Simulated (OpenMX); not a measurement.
HfN:

```
Hf N
1.0
     0.00000    2.25600    2.25600
     2.25600    0.00000    2.25600
     2.25600    2.25600    0.00000
Hf N
1 1
Direct
  0.00000 0.00000 0.00000
  0.50000 0.50000 0.50000
```

Base run:

* Program: OpenMX 3.8.5
* Functional: PBE
* Potentials or basis: OpenMX 2013 PBE set, Hf7.0-s3p2d2f2, N6.0-s3p2d2, grid cutoff 400 Ry
* k mesh: 11 × 11 × 11
* Occupations: fermi-dirac, width 0.05 eV
* Spin: no spin polarisation

Its results: pressure 3.5 GPa.

**Question.** The run is repeated on the same cell with these changes: potentials or basis from OpenMX 2013 PBE set, Hf7.0-s3p2d2f2, N6.0-s3p2d2, grid cutoff 400 Ry to OpenMX 2013 PBE set, Hf7.0-s3p2d2f1, N6.0-s2p2d1, grid cutoff 400 Ry; k mesh from 11 × 11 × 11 to 7 × 7 × 7. What comes out?

**Answer.** Pressure 5.4 GPa.

Caveats: the basis of atomic orbitals isn't converged, which shifts pressures, moduli and gaps.

Time and hardware: of two timed runs behind this (PBE band structure; inputs of 2 atoms), the shorter took 1.7 min of wall time and the longer 4.3 min, on one thread of Arm Neoverse V1 or Arm Neoverse V2. Launch command: `openmx HfN.dat -nt 1 > HfN.std`. The hosts were shared with other jobs.
